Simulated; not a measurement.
# LiC

**The experiment.** The Crystallography Open Database holds a cell as deposited of orthorhombic LiC (space group Immm), temperature not stated (1999): axes, shortest first, 3.652, 4.831, 5.434 Å, 11.98 Å³/atom.

The computed numbers are results of PBE, scalar-relativistic (no spin polarisation) in a plane-wave PAW code at 420 eV, Γ-centred 12×12×12 mesh, 0.05 eV Gaussian smearing. The datasets are the program's generated set soft_2.

```xyz
4
Lattice="-1.8143 2.4151 2.6847 1.8143 -2.4151 2.6847 1.8143 2.4151 -2.6847" Properties=species:S:1:pos:R:3 pbc="T T T"
Li    0.0000    2.4151    1.2781
Li    1.8143    0.0000    1.4065
C     0.0000    0.6289    0.0000
C     0.0000    4.2012    0.0000
```

The chain of runs began from a cell as deposited in COD, expanded in volume.

The cell above was scaled in volume, and shape and atoms were relaxed at each volume within its symmetry. Energies are counted from the cell above.

Cell and atoms are those of this level's equilibrium.

```json
{"V (Å³/atom)": "11.29", "ΔE (meV/atom)": "2.5", "P (GPa)": "1.8", "gap on the mesh (eV)": "3.23"}
{"V (Å³/atom)": "11.53", "ΔE (meV/atom)": "0.6", "P (GPa)": "0.8", "gap on the mesh (eV)": "3.27"}
{"V (Å³/atom)": "11.76", "ΔE (meV/atom)": "0.0", "P (GPa)": "0.0", "gap on the mesh (eV)": "3.31"}
{"V (Å³/atom)": "12.00", "ΔE (meV/atom)": "0.6", "P (GPa)": "-0.8", "gap on the mesh (eV)": "3.35"}
{"V (Å³/atom)": "12.23", "ΔE (meV/atom)": "2.2", "P (GPa)": "-1.5", "gap on the mesh (eV)": "3.39"}
```

What do the points give for the equilibrium volume, the bulk modulus and its pressure derivative (third-order Birch–Murnaghan)?

V0 = 11.76 Å³/atom, B0 = 40 GPa, B0′ = 4.0.

B0·V0 = 40.1 GPa × 11.76 Å³ = 2.94 eV/atom sets the scale: near the minimum ΔE ≈ ½ B0 V0 x², with x = V/V0 − 1, and a pressure of 0.4 GPa squeezes the volume by about 1 %. At the ends of the curve: x = −4.0 % predicts 2.3 meV/atom and the run gives 2.5; x = +4.0 % predicts 2.4 meV/atom and the run gives 2.2. Compression costs more and expansion less than the parabola says, since the crystal stiffens as it shrinks; B0′ measures that.

**Comparison.** The computed cell (3.629, 4.830, 5.369 Å, 11.76 Å³/atom) differs from the database's by −1.8 % in volume, about −0.6 % in length. The axes miss by −0.6 %, −0.0 %, −1.2 %. PBE more often overestimates volumes; a smaller cell is partly the thermal expansion and zero-point motion that the static lattice lacks, roughly 2.6 to 6.6 % in volume at 300 K (room temperature assumed) by Grüneisen's rule, γ·3k_BT/(B0·V0) with γ of 1 to 2.5.

Semilocal functionals underestimate band gaps, commonly by a third or more.

Wall times with 4 atoms in the input, where recorded: PBE fixed-volume relaxation (4 runs), 9.4 to 14 s each; PBE single point, 21 s. They ran on 4 threads of Arm Neoverse V2. Launch command: `dft run input.yaml --threads 4 --pin off --max-ram 7168MiB --backend cpu --events-out ev --progress --plain --runs-dir out`. This isn't a like-for-like benchmark. The hosts were shared, and the program was a development build.
